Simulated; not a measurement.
YCo2Ge2 (I4/mmm)

The calculation used an electronic-structure code, DFT PBE, scalar-relativistic, plane waves, PAW.

Cutoff 420 eV; k points 12×12×12 on the computed 5-atom cell (Γ-centred); Gaussian smearing, width 0.10 eV; no spin polarisation.

The structure is relaxed at this level of theory with its symmetry kept. Whether it is the stable form of this composition wasn't checked.

```cif
data_structure
_symmetry_space_group_name_H-M 'I4/mmm'
_symmetry_Int_Tables_number 139
_cell_length_a 3.9550
_cell_length_b 3.9550
_cell_length_c 10.1487
_cell_angle_alpha 90.000
_cell_angle_beta 90.000
_cell_angle_gamma 90.000
_cell_volume 158.75
loop_
_atom_site_label
_atom_site_type_symbol
_atom_site_symmetry_multiplicity
_atom_site_Wyckoff_symbol
_atom_site_fract_x
_atom_site_fract_y
_atom_site_fract_z
_atom_site_occupancy
Y1 Y 2 a 0.00000 0.00000 0.00000 1
Co1 Co 4 d 0.00000 0.50000 0.25000 1
Ge1 Ge 4 e 0.50000 0.50000 0.12789 1
```

| Item | Value |
| --- | --- |
| Space group | I4/mmm (No. 139) |
| Volume per atom | 15.87 Å³ |
| Formation energy from the elements' standard states (uncorrected) | -0.613 eV/atom |
| Kohn–Sham band gap | none (metal) |
| Density of states at the Fermi level | 3.01 states/eV per cell |
| Löwdin character within 0.5 eV of the Fermi level | Co 3d 61 %, Y 4d 19 %, Ge 4p 14 % |
| Bader charges (e) | Y (1 in the cell) 1.63, Co (2 in the cell) -0.30, Ge (2 in the cell) -0.52 |

Spin polarisation was left out, and a magnetic state may lie lower.

A ferromagnetic start lost its moments in a first run, so spin was left out; other magnetic orders weren't tried.

Cost: 1 run of about 3.9 core-minutes, on Intel Xeon Platinum 8488C (Sapphire Rapids) (shared hosts).